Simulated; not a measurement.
The system is EuMn2P2.

```
Eu Mn P
1.0
     4.14300    0.00000    0.00000
    -2.07150    3.58794    0.00000
     0.00000    0.00000    7.03400
Eu Mn P
1 2 2
Direct
  0.00000 0.00000 0.00000
  0.66667 0.33333 0.38000
  0.33333 0.66667 0.62000
  0.66667 0.33333 0.74000
  0.33333 0.66667 0.26000
```

Base run:

* Program: an electronic-structure code
* Functional: PBEsol
* Potentials or basis: built-in PAW
* Cutoff: 420 eV
* Density cutoff: 1680 eV
* k mesh: 8 × 8 × 4
* Occupations: fermi-dirac, width 0.05 eV
* Spin: collinear spin, ferromagnetic start
* Starting moments: [7.0, 4.0, 4.0, 0.0, 0.0] μB
* Hubbard terms: Eu f U = 4 eV, Mn d U = 4 eV

Its results: band gap on the k mesh none (metal or under the smearing width); pressure 1.8 GPa; net moment 16.75 μB per cell; site moments Eu +6.88; Mn +4.31; P -0.03 μB; largest force 0.563 eV/Å.

The run is repeated on the same cell with these changes: hubbard terms from Eu f U = 4 eV, Mn d U = 4 eV to Eu f U = 5 eV, Mn d U = 5 eV. What comes out?

Band gap on the k mesh none (metal or under the smearing width); pressure 3.1 GPa; net moment 16.84 μB per cell; site moments Eu +6.89; Mn +4.36; P -0.04 μB; largest force 0.628 eV/Å.

Caveats: the magnetic or orbital state may not be the lowest; spin-orbit coupling is left out, which moves the levels of the heavy elements; only a ferromagnetic start was run, and an antiferromagnetic order may lie lower in energy; the PAW data sets come from PBE, with cores solved anew for the run's functional, which leaves a small shift of forces and pressure.

Not every run made on this cell is shown here.

Cost: of two timed runs behind this (PBEsol+U band structure; inputs of 5 atoms), the shorter needed 15 s of wall time and the longer 19 s, on 2 threads of Intel Xeon 6975P-C (Granite Rapids). Launch command: `dft run input.yaml --threads 2 --pin off --max-ram 5632MiB --backend cpu --events-out ev --progress --plain --runs-dir out`. The hosts were shared, and the program was a development build.
